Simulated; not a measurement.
How far is PAW off for AgI?

```
Ag I
1.0
     0.00000    3.03350    3.12451
     3.03350    0.00000    3.12451
     3.03350    3.03350    0.00000
Ag I
1 1
Cartesian
  0.0000 0.0000 0.0000
  3.0335 3.0335 3.1245
```

Atoms are numbered in the order listed.

The cell is COD entry 1509386, as deposited and not checked against the literature; nothing was relaxed. The listed cell was then made from it by scaling, straining or moving an atom.

No spin–orbit coupling, which matters for the heavy atoms here.

Levels of theory: DFT, PBE, PAW with the program's default frozen-core files, scalar-relativistic; DFT, PBE, all-electron PAW with datasets made for the crystal, scalar-relativistic; DFT, PBE, all-electron LAPW, scalar-relativistic.

For PAW: a Γ-centred 8×8×8 k mesh, Fermi–Dirac smearing of 0.02 eV, cutoff 420 eV, no spin polarisation. The crystal-made all-electron datasets (AE datasets) take a cutoff of 240 eV at this cell. LAPW targets a basis error of 0.25 meV/atom. The runs share mesh, smearing and spin set-up. Plane-wave (PAW) pressures include the program's estimate of the Pulay term.

Stress and pressure are positive in compression.

No spin–orbit coupling: at heavy atoms the gradients can be off by tens of per cent for that reason.

| quantity | PAW | AE datasets | LAPW |
| --- | --- | --- | --- |
| pressure (GPa) | 0.62 | 0.63 | 0.63 |
| stress xx (GPa) | 0.88 | 0.88 | 0.89 |
| stress zz (GPa) | 0.11 | 0.11 | 0.12 |
| band gap (eV) | 0.567 | 0.568 | 0.568 |
| field gradient Vzz at Ag1 (10²¹ V/m²) | 1.22 | 1.23 | – |
| field gradient Vzz at I2 (10²¹ V/m²) | -4.37 | -4.37 | – |

PAW's pressure differs from the LAPW value by about 0.01 GPa or less.

Run times: 3 timed runs behind this (inputs of 2 atoms) needed 7.5 to 28 s of wall time each, on one thread of Arm Neoverse V1. Launch command: `dft run input.yaml --threads 1 --pin off --max-ram 3072MiB --backend cpu --events-out ev --progress --plain --runs-dir out`. The hosts were shared, so the times are rough. The program was a development build.
